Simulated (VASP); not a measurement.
A run of VASP 6.6.1 is set up as follows.

INCAR

```
ALGO = Normal
EDIFF = 1E-7
ENCUT = 520
GGA = CA
ISIF = 2
ISMEAR = 0
LASPH = T
LCHARG = T
LELF = T
LREAL = F
LVHAR = T
LWAVE = F
NBANDS = 19
NELM = 80
PREC = Accurate
SIGMA = 0.05
```

File KPOINTS:

```
k-points
0
Gamma
  8 8 8
```

Contents of POSCAR:

```
ZrO2
1.0
    0.0000000000      2.6617500000      2.5350000000
    2.6617500000      0.0000000000      2.5350000000
    2.6617500000      2.6617500000      0.0000000000
Zr O
1 2
Direct
    0.0000000000      0.0000000000      0.0000000000
    0.2500000000      0.2500000000      0.2500000000
    0.7500000000      0.7500000000      0.7500000000
```

Potentials or basis: VASP PAW LDA potentials, release 64 (Zr_sv, O).

Run with:

```console
$ cat potpaw_LDA.64/Zr_sv/POTCAR potpaw_LDA.64/O/POTCAR > POTCAR
$ mpirun -np 1 vasp_std > vasp.out
```

**Question.** Predict the band gap on the k mesh.

**Answer.** 2.45 eV, indirect (least direct gap 2.89 eV).

**Question.** Estimate the pressure.

**Answer.** -25.1 GPa.

Stress tensor (GPa, compression positive):
```
-31.38   0.00   0.00
  0.00 -31.38   0.00
  0.00   0.00 -12.52
```

Caveat: so large a pressure means that the cell lies far from this level's equilibrium, or that cutoff or potentials fall short. A k mesh can miss the band edges.

The LDA single point behind this (3 atoms in its input) took 18 s of wall time on one MPI rank of Intel Xeon 6975P-C (Granite Rapids). The host was shared with other jobs.
